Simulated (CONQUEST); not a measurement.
The system is TiAs.

```
As Ti
1.0
     3.68019    0.00000    0.00000
     0.00000    6.02367    0.00000
     0.00000    0.00000    6.37427
As Ti
4 4
Direct
  0.00000 0.25000 0.66667
  0.50000 0.25000 0.16667
  0.00000 0.75000 0.33333
  0.50000 0.75000 0.83333
  0.00000 0.00000 0.00000
  0.50000 0.00000 0.50000
  0.00000 0.50000 0.00000
  0.50000 0.50000 0.50000
```

The cell is a database's computed one.

* Program: CONQUEST 1.3
* Task: single point
* Functional: PBEsol
* Potentials or basis: PseudoDojo NC PBEsol, DZP, grid cutoff 150 Ha
* k mesh: 7 × 5 × 4
* Occupations: fermi-dirac, width 0.05 eV
* Spin: no spin polarisation

On this cell: pressure -1.2 GPa; largest force under 0.003 eV/Å; band gap on the k mesh none (metal or under the smearing width).

The same run follows on a disturbed copy (atoms moved at random, drawn with an rms of 0.05 Å):

```
CELL_PARAMETERS angstrom
3.68019 0.00000 0.00000
0.00000 6.02367 0.00000
0.00000 0.00000 6.37427
ATOMIC_POSITIONS crystal
As 0.49672 0.24646 0.17283
As 0.99672 0.24646 0.67283
As 0.00768 0.75320 0.34024
As 0.50768 0.75320 0.84024
Ti 0.49745 0.99752 0.49563
Ti 0.99745 0.99752 0.99563
Ti 0.00485 0.48263 0.00189
Ti 0.50485 0.48263 0.50189
```

**Question.** What changes?

**Answer.** The energy (extrapolated to zero smearing) moves by +20.4 meV/atom; pressure -0.6 GPa; largest force 0.984 eV/Å; band gap on the k mesh none (metal or under the smearing width).

Forces on the atoms (eV/Å):
```
As   0.176 -0.169 -0.398
As   0.176 -0.169 -0.398
As  -0.257 -0.635 -0.362
As  -0.257 -0.635 -0.362
Ti   0.194 -0.156  0.582
Ti   0.194 -0.156  0.582
Ti  -0.117  0.961  0.176
Ti  -0.117  0.961  0.176
```

Stress tensor (GPa, compression positive):
```
-1.37  0.09  0.67
 0.09  0.68  0.12
 0.67  0.12 -1.04
```

Caveats: the box holds several primitive cells, so bands are folded and the points are those of the box's own zone; the basis of atomic orbitals isn't converged, which shifts pressures, moduli and gaps.

Run times: of two timed runs behind this (PBEsol single point), the shorter needed 2.1 min of wall time and the longer 3 min, on one thread of AMD EPYC 9R45 (Zen 5). Launch command: `OMP_NUM_THREADS=1 Conquest`. The hosts were shared with other jobs.
